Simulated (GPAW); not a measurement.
Here is a GPAW 26.7.0 calculation.

run.py

```python
from ase import Atoms
from ase.filters import FrechetCellFilter
from ase.io import write
from ase.optimize import BFGS
from gpaw import GPAW, PW, setup_paths

setup_paths.insert(0, '.')

atoms = Atoms(['Pt', 'Pt', 'Ti', 'Ti', 'Ti', 'Ti', 'Ti', 'Ti'],
              cell=[[5.03, 0.0, 0.0],
                    [0.0, 5.03, 0.0],
                    [0.0, 0.0, 5.03]],
              scaled_positions=[[0.5, 0.5, 0.5],
                                [0.0, 0.0, 0.0],
                                [0.0, 0.5, 0.25],
                                [0.0, 0.5, 0.75],
                                [0.5, 0.25, 0.0],
                                [0.75, 0.0, 0.5],
                                [0.5, 0.75, 0.0],
                                [0.25, 0.0, 0.5]],
              pbc=True)

calc = GPAW(mode=PW(600),
            xc='PBEsol',
            kpts={'size': (5, 5, 5), 'gamma': True},
            occupations={'name': 'fermi-dirac', 'width': 0.05},
            nbands=89,
            convergence={'density': 1e-05, 'forces': 0.0001},
            maxiter=150,
            txt='gpaw.txt')
atoms.calc = calc
opt = BFGS(FrechetCellFilter(atoms), trajectory='relax.traj', logfile='-')
done = opt.run(fmax=0.02, steps=60)
calc.write('gs.gpw')
write('result.traj', atoms)
print('Converged:', done)
print('Cell:', atoms.cell.cellpar().round(4))
print('Volume:', round(atoms.get_volume(), 4))
print(atoms.get_scaled_positions().round(5))
```

Potentials or basis: PAW data sets generated in the run's folder for this functional, pw.

Launch:

```console
$ gpaw-setup -f PBEsol Pt Ti
$ OMP_NUM_THREADS=1 python run.py
```

(1) Estimate the relaxed cell.

(2) What does it give for the relaxed volume?

Answers

(1) a = 4.981 Å, b = 4.981 Å, c = 4.981 Å, α = 90.00°, β = 90.00°, γ = 90.00°.

(2) 15.45 Å³/atom.

Caveat: the real-space grid changes only in steps as the cell moves.

Timing: the PBEsol cell relaxation behind this (8 atoms in its input) took 4.8 min (wall time) on one thread of Arm Neoverse V2. The host was shared with other jobs, which can slow a run.
